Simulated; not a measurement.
BN: the effect of functional

BN:

```
N B
1.0
     0.00000    3.47186    2.15155
     1.24323    0.00000    2.15155
     1.24323    3.47186    0.00000
N B
1 1
Cartesian
  1.2432 3.4719 2.8687
  1.2432 3.4719 0.0002
```

Measurements of this composition are mostly on another form, of space group No. 194.

The cell isn't the ideal one: volume scaled by 0.98.

Alike in all runs:

```yaml
Program: an electronic-structure code
Task: single point
Potentials_or_basis: all-electron LAPW, scalar-relativistic
Basis_error_allowed: 0.001 eV/atom
k_mesh: 13 × 13 × 13
Occupations: fermi-dirac, width 0.05 eV
Spin: no spin polarisation
```

```csv
functional,cutoff,gap on the mesh (eV),pressure (GPa)
LDA,534 eV (chosen from the basis error),3.71,0.6
PBEsol,532 eV (chosen from the basis error),?,?
r2SCAN,532 eV (chosen from the basis error),4.39,4.4
```

Q: What does the run with functional PBEsol give?

A: gap on the mesh 3.81 eV; pressure 5.4 GPa.

Caveats: an odd mesh through Γ misses points on the zone boundary, where band edges often lie.

Wall time of the runs with 2 atoms in the input: PBEsol single point, 50 s; LDA single point, 56 s; r2SCAN single point, 57 s. They ran on one thread of Intel Xeon at 2.7 GHz. The times give a sense of scale, and aren't a controlled comparison. The hosts were shared, and the program was a development build.
